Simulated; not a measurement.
The system is Ge.

```xyz
2
Lattice="0.0000 2.8289 2.8289 2.8289 0.0000 2.8289 2.8289 2.8289 0.0000" Properties=species:S:1:pos:R:3 pbc="T T T"
Ge    4.2434    4.2434    4.2434
Ge    2.8289    2.8289    2.8289
```

Base run:

| Item | Value |
| --- | --- |
| Program | unnamed code |
| Functional | PBEsol |
| Potentials or basis | all-electron LAPW, scalar-relativistic |
| Cutoff | 317 eV (chosen from the basis error) |
| Basis error allowed | 0.001 eV/atom |
| k mesh | 8 × 8 × 8 |
| Occupations | fermi-dirac, width 0.05 eV |
| Spin | no spin polarisation |

Its results: band gap on the k mesh none (metal or under the smearing width); pressure 0.6 GPa.

**Question.** The run is repeated on the same cell with these changes: functional from PBEsol to r2SCAN. What comes out?

**Answer.** Band gap on the k mesh 0.45 eV, direct; pressure 0.7 GPa.

r2SCAN gives the wider gap, since meta-GGAs in the generalised Kohn-Sham scheme recover part of the derivative discontinuity.

Caveats: this crystal is a semiconductor, whose small gap the functional closes, so the metal is an error of the method (some runs).

Wall times with 2 atoms in the input: PBEsol single point, 8.9 s on one thread of Arm Neoverse V1; r2SCAN band structure, 16 s on one thread of AMD EPYC 7R43 (Zen 3). This isn't a like-for-like benchmark. The hosts were shared with other jobs. The program was a development build.
